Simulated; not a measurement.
# Zone-centre phonons of TiOs: input and output

Level of theory: DFT PBEsol, scalar-relativistic, plane waves, PAW.

Launched with:
```bash
dft run input.yaml --threads 1 --pin off --max-ram 3072MiB --backend cpu --events-out ev --progress --plain --runs-dir out
```

Input (bare energies are in eV):
```yaml
crystal:
  lattice:
    - [3.0618553586, 0.0, 0.0]
    - [0.0, 3.0618553586, 0.0]
    - [0.0, 0.0, 3.0618553586]
  atoms:
    - { symbol: Ti, position: [0.5, 0.5, 0.5] }
    - { symbol: Os, position: [0.0, 0.0, 0.0] }
basis:
  ecutwfc: 420
kpoints:
  mp_grid: { grid: [14, 14, 14] }
hamiltonian:
  xc: pbesol
scf:
  occupations: { method: fermi_dirac, width: 0.15 }
output:
  eigenvalues: true
phonons:
  method: dfpt
  eigenvectors: true
```

The end of the output:
```
--- Phonons (Γ-DFPT): 2 representative perturbations + reference, on 288 of 2744 k-points (Σ response iterations 6) ---
  k mesh reduced under 8 symmetry operations, with k and −k counted as one. Each operation leaves every solved perturbation unchanged. A smaller set is not used because it would not reduce the number of displacements ...
  ASR residual: 3.757e-4 → 0.000e0 eV/Å²; symmetrization residual: 1.728e-7 eV/Å²
  ASR residual per site (eV/Å²): 3.76e-4 1.90e-4
  Γ frequencies (cm⁻¹): 0.00 0.00 0.00 233.29 233.29 233.29
  non-analytic LO–TO correction: not included (Born effective charges unavailable; polar crystals: no LO–TO splitting at Γ)
```

It took 49 s on 1 thread of Arm Neoverse V1 (shared host), peak memory 0.76 GiB.

In a metal, frequencies and elastic constants depend on the k mesh and the smearing, soft modes and shear constants most. Spin–orbit coupling is left out, which can shift energies with elements as heavy as these.